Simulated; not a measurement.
## NaLiICl: moving Li off its site

NaLiICl, P4/mmm, a = 4.092 Å, c = 6.215 Å (as given, not relaxed at this level: -2.4 GPa). The structure is a Materials Project entry; whether it is the stable form wasn't checked. The program: LDA, PAW, 420 eV, Γ-centred 6×6×4 mesh on 4 atoms, Gaussian smearing 0.05 eV; no spin polarisation.

```xyz
4
Lattice="4.0916 0.0000 0.0000 0.0000 4.0916 0.0000 0.0000 0.0000 6.2153" Properties=species:S:1:pos:R:3 pbc="T T T"
Na    2.0458    2.0458    3.1077
Li    0.0000    0.0000    0.0000
I     2.0458    2.0458    0.0000
Cl    0.0000    0.0000    3.1077
```

Atom 2 (Li) moves by x along the unit vector (-0.707, -0.707, 0.000), with its periodic images; all else is held. y is the free energy of the cell over the start, F the force along the path summed over the moved atoms. Symmetry makes y even in x.

| x (Å) | y (meV) | F (eV/Å) |
| --- | --- | --- |
| -0.3000 | ? | ? |
| -0.1500 | 11.03 | 0.16 |
| 0.0000 | 0.00 | 0.00 |
| 0.0375 | 0.65 | -0.03 |
| 0.0750 | 2.64 | -0.07 |
| 0.1125 | 6.05 | -0.11 |
| 0.1875 | 17.80 | -0.21 |
| 0.2250 | 26.64 | -0.27 |
| 0.2625 | 37.88 | -0.34 |

Problem. Fit y = c2 x² + c4 x⁴ to the energies of the other rows, give the force constant, and predict energy and force of the missing row.

Solution. Least squares on the rows shown. y = 461.33 x² + 1282.5 x⁴. The force constant is 2 c2 = 0.923 eV/Å², for the cell as given, at -2.4 GPa (for all images moving together, not for a lone atom). The force −dy/dx at the missing row is 0.42 eV/Å (computed 0.42). At x = -0.3000 the fit asked for gives 51.91 meV. The run gave 51.95 meV, so the fit is 0.04 meV too low, a small miss on the scale of the series.

Run times: 9 of the runs behind this (LDA single point; inputs of 4 atoms) took 4.1 to 8.4 s of wall time each (median 8.3 s), on one thread (processor not recorded). The program was a development build.
